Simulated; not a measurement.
Runs of the program on SnO. It takes space group P4/nmm (No. 129, tetragonal). The conventional cell has a = 3.814 Å, b = 3.814 Å, c = 4.887 Å, α = 90.00°, β = 90.00°, γ = 90.00°. Sn (site symmetry 4mm) has 4 O at 2.23 Å as nearest neighbours. O (site symmetry -4m2) has 4 Sn at 2.23 Å as nearest neighbours. The cell is a database's computed one.

| task | level | potentials or basis | k mesh | cutoff (eV) | smearing | basis error allowed | gap on the mesh (eV) | pressure (GPa) | V0 of scaled cells (Å³/atom) | B0 (GPa) | largest force (eV/Å) |
| --- | --- | --- | --- | --- | --- | --- | --- | --- | --- | --- | --- |
| single point | PBE | all-electron LAPW, scalar-relativistic | 7 × 7 × 6 | 345 | fermi-dirac 0.05 eV | 0.001 eV/atom | 0.37 | 3.6 | - | - | 0.37 |
| band structure | r2SCAN | all-electron LAPW, scalar-relativistic | 7 × 7 × 6 | 318 | fermi-dirac 0.05 eV | 0.002 eV/atom | 0.50 | -0.4 | - | - | 0.13 |
| band structure | LDA | all-electron LAPW, scalar-relativistic | 7 × 7 × 6 | 318 | fermi-dirac 0.05 eV | 0.002 eV/atom | 0.46 | -3.3 | - | - | 0.24 |
| equation of state | PBEsol | all-electron LAPW, scalar-relativistic | 7 × 7 × 6 | - | fermi-dirac 0.05 eV | 0.002 eV/atom | - | - | 17.66 | 95 | - |
| band structure | PBEsol | all-electron LAPW, scalar-relativistic | 7 × 7 × 6 | 318 | fermi-dirac 0.05 eV | 0.002 eV/atom | 0.36 | (b) | - | - | 0.07 |
| Wannier functions | PBE | all-electron PAW datasets made for the crystal | 7 × 7 × 6 | 400 | fixed | - | 0.37 | 3.6 | - | - | 0.37 |
| equation of state | LDA | all-electron LAPW, scalar-relativistic | 7 × 7 × 6 | - | fermi-dirac 0.05 eV | 0.002 eV/atom | - | - | 17.16 | (a) | - |
| band structure | PBE | all-electron LAPW, scalar-relativistic | 7 × 7 × 6 | 318 | fermi-dirac 0.05 eV | 0.002 eV/atom | 0.37 | 3.6 | - | - | 0.37 |
| electric field gradients | PBE | all-electron PAW datasets made for the crystal | 7 × 7 × 6 | 360 | fermi-dirac 0.05 eV | - | 0.37 | 3.6 | - | - | 0.37 |
| equation of state | r2SCAN | all-electron LAPW, scalar-relativistic | 7 × 7 × 6 | - | fermi-dirac 0.05 eV | 0.002 eV/atom | - | - | (d) | 98 | - |
| equation of state | PBE | all-electron LAPW, scalar-relativistic | 7 × 7 × 6 | - | fermi-dirac 0.05 eV | 0.001 eV/atom | - | - | 18.47 | 85 | - |
| single point | PBE | all-electron LAPW, scalar-relativistic | 4 × 4 × 4 | 318 | fermi-dirac 0.03 eV | 0.002 eV/atom | (c) | 3.6 | - | - | 0.38 |

Alike in all rows: no spin polarisation; cell as given.

**Question.** Estimate the missing entries.

**Answer.** (a) 103; (b) -0.6; (c) 0.15; (d) 17.69.

Caveats: spin-orbit coupling is left out, which moves the levels of the heavy elements (some runs); the mesh misses the band edges, which the band path finds closer together (some runs); the cell was scaled at fixed shape and fractional positions, which overstates the stiffness of a crystal with free parameters, most of all of layers and chains (some runs); an odd mesh through Γ misses points on the zone boundary, where band edges often lie (some runs).

A k mesh can miss the band edges, and the runs leave out spin-orbit coupling on Sn.

Not every run made on this cell is shown here.

Timing: 12 timed runs behind this (inputs of 4 atoms) took 10 s to 2.4 min of wall time each (median 24 s), on 2 threads of various Arm Neoverse and Intel Xeon processors. For example: PBE single point (2 runs), 11 to 17 s each; LDA band structure, 22 s; PBE band structure, 23 s; LDA equation of state, 2 min; PBEsol equation of state, 2 min; r2SCAN equation of state, 2.4 min. Each time covers all that its run computed. The hosts were shared with other jobs. The program was a development build.
